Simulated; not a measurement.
NaZn2P2HO8: which input changes reach the field gradients?

Cell: a COD entry, ions relaxed with PBE at fixed cell.

Space group P-1 (No. 2); a = 5.1150, b = 8.6210, c = 8.7990 Å, α = 96.94°, β = 100.44°, γ = 105.79°.

| site | Wyckoff | site symmetry | x | y | z |
| --- | --- | --- | --- | --- | --- |
| Na | 2i | 1 | 0.4144 | 0.1877 | 0.6930 |
| Zn3 | 2i | 1 | 0.6733 | 0.3827 | 0.1067 |
| Zn5 | 2i | 1 | 0.2225 | 0.1132 | 0.2626 |
| H | 2i | 1 | 0.0849 | 0.5643 | 0.3757 |
| P9 | 2i | 1 | 0.8437 | 0.2456 | 0.4214 |
| P11 | 2i | 1 | 0.0911 | 0.2488 | 0.9398 |
| O13 | 2i | 1 | 0.8725 | 0.3820 | 0.3206 |
| O15 | 2i | 1 | 0.7903 | 0.3189 | 0.5843 |
| O17 | 2i | 1 | 0.1129 | 0.1961 | 0.4533 |
| O19 | 2i | 1 | 0.2729 | 0.2652 | 0.1108 |
| O21 | 2i | 1 | 0.5898 | 0.0945 | 0.3481 |
| O23 | 2i | 1 | 0.0665 | 0.0845 | 0.8394 |
| O25 | 2i | 1 | 0.2745 | 0.3834 | 0.8687 |
| O27 | 2i | 1 | 0.8022 | 0.2679 | 0.9461 |

One atom of each set is listed.

Reference run. The numbers come from a DFT calculation (PBE, plane waves and PAW, scalar-relativistic, 420 eV cutoff, Γ-centred 4×3×3 k-points, Fermi–Dirac smearing 0.02 eV).

It gives V_zz (10²¹ V/m²) O15 -11.32 (η 0.99), Zn3 -3.00 (η 0.83), H 2.49 (η 0.15), among others. Each of these runs changes the input as listed (caps on SCF iterations aside):

A. basis.ecutwfc: not typed → 800 eV; scf.algorithm: not typed → direct_min; scf.eigensolver.kind: not typed → davidson
B. magnetization: not typed → {spin_polarized: true, spin_orbit: true}; hamiltonian.pseudopotentials: {kind: paw} → {kind: nc}

(1) How does each run end, and how far do the gradients move?

## Answers

(1) 

| run | O15 V_zz (η) | Zn3 V_zz (η) | H V_zz (η) | largest change of a gradient tensor, all atoms | note |
| --- | --- | --- | --- | --- | --- |
| A | -11.32 (1.00) | -2.99 (0.83) | 2.44 (0.15) | 0.04 | converged |
| B | – | – | – | – | refused: 3 input errors — fix all and re-run |

Run A moves a gradient tensor by up to 0.04, on H (V_zz from 2.49 to 2.44). Run B holds spin-orbit coupling on scalar files.

In run A the shift comes from basis.ecutwfc: the other keys steer the path to self-consistency or leave the density as it is.
